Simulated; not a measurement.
Random displacements in InP

Level of theory: DFT PBE, scalar-relativistic, plane waves, PAW. Settings: plane waves to 420 eV, k-mesh 6×6×6 (Γ-centred), Gaussian smearing 0.05 eV. No spin polarisation. Energies are free energies at this smearing, counted from the undisturbed cell; pressure is positive in compression.

Reference structure (as given, not relaxed at this level):

```
In P
1.0
     5.86100    0.00000    0.00000
     0.00000   -5.86100    0.00000
     0.00000    0.00000   -5.86100
In P
4 4
Direct
  0.00000 0.50000 0.50000
  0.50000 0.00000 0.50000
  0.50000 0.50000 0.00000
  0.00000 0.00000 0.00000
  0.75000 0.75000 0.75000
  0.25000 0.25000 0.75000
  0.25000 0.75000 0.25000
  0.75000 0.25000 0.25000
```

The atoms are displaced (Å, in the unstrained cell):

```csv
atom,ux,uy,uz
In1,-0.063,0.080,0.015
In2,-0.120,-0.015,-0.061
In3,-0.122,0.021,0.197
In4,0.232,0.218,0.063
P5,0.120,-0.265,0.050
P6,0.131,0.231,-0.025
P7,-0.055,-0.240,-0.094
P8,-0.124,-0.031,-0.146
```

Strain (Voigt, engineering shear): (-0.0027, 0.0001, 0.0101, 0.0083, 0.0054, 0.0285).

(1) What are the energy change, the stress and the forces?

Answers

(1) ΔE = 333.0 meV/atom; stress (xx, yy, zz, yz, xz, xy; compression positive) (7.39, 5.82, 8.86, 1.91, -3.28, -2.83) GPa; gap on the mesh 0.22 eV.
```
atom Fx (eV/Å) Fy Fz
 In1       0.56  -0.76  -0.64
 In2       2.62   0.36   1.01
 In3       1.65  -1.33  -1.71
 In4      -2.03  -2.05  -0.40
  P5      -1.27   2.46   0.51
  P6      -2.26  -2.67  -0.32
  P7       0.66   3.86  -0.56
  P8       0.08   0.13   2.10
```

Cost: 1 run of about 0.53 core-minutes, on AMD EPYC 9R45 (Zen 5) (shared hosts).